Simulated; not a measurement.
**Find the missing element**

Cell vectors (Å):

```
4.0465 0.0000 0.0000
0.0000 4.0465 0.0000
0.0000 0.0000 4.0465
```

```json
{"atom": "Cs", "a": "0.5000", "b": "0.5000", "c": "0.5000"}
{"atom": "X", "a": "0.0000", "b": "0.0000", "c": "0.0000"}
```

These are results of LDA, all-electron LAPW, scalar-relativistic, not measurements. k mesh 6×6×6, fixed occupations.

Harmonic phonons of a crystal by Kohn-Sham DFT at the given cell, standard atomic masses, acoustic sum rule imposed; negative wavenumbers are unstable modes.

| point | q a (r.l.u.) | q b (r.l.u.) | q c (r.l.u.) | branch | phonon wavenumber (cm⁻¹) |
| --- | --- | --- | --- | --- | --- |
| Gamma | 0 | 0 | 0 | 4 | 66.8 |
| X | 0.5 | 0 | 0 | 1 | 39.5 |
| X | 0.5 | 0 | 0 | 2 | 43.8 |
| X | 0.5 | 0 | 0 | 4 | 51.8 |
| X | 0.5 | 0 | 0 | 6 | 81.2 |
| M | 0.5 | 0.5 | 0 | 1 | -5.9 |
| M | 0.5 | 0.5 | 0 | 3 | 43.1 |
| M | 0.5 | 0.5 | 0 | 4 | 49.7 |
| M | 0.5 | 0.5 | 0 | 5 | 77 |
| R | 0.5 | 0.5 | 0.5 | 1 | 36.6 |
| R | 0.5 | 0.5 | 0.5 | 4 | 68.1 |

**Question.** All X atoms are one element. Which one was computed?

**Answer.** Au; the crystal is CsAu (Pm-3m).

Known limits: a very soft zone-boundary mode, near an instability or sensitive to the mesh; no LO-TO term at the zone centre; no spin-orbit coupling on heavy atoms.

The LDA phonon run behind this needed 4.9 min (wall time) on 2 threads of Arm Neoverse V1, with a peak memory of 0.64 GiB. Launch command: `dft run input.yaml --threads 2 --pin off --max-ram 5120MiB --backend cpu --events-out ev --progress --plain --runs-dir out`. The host was shared with other jobs. The program was a development build.
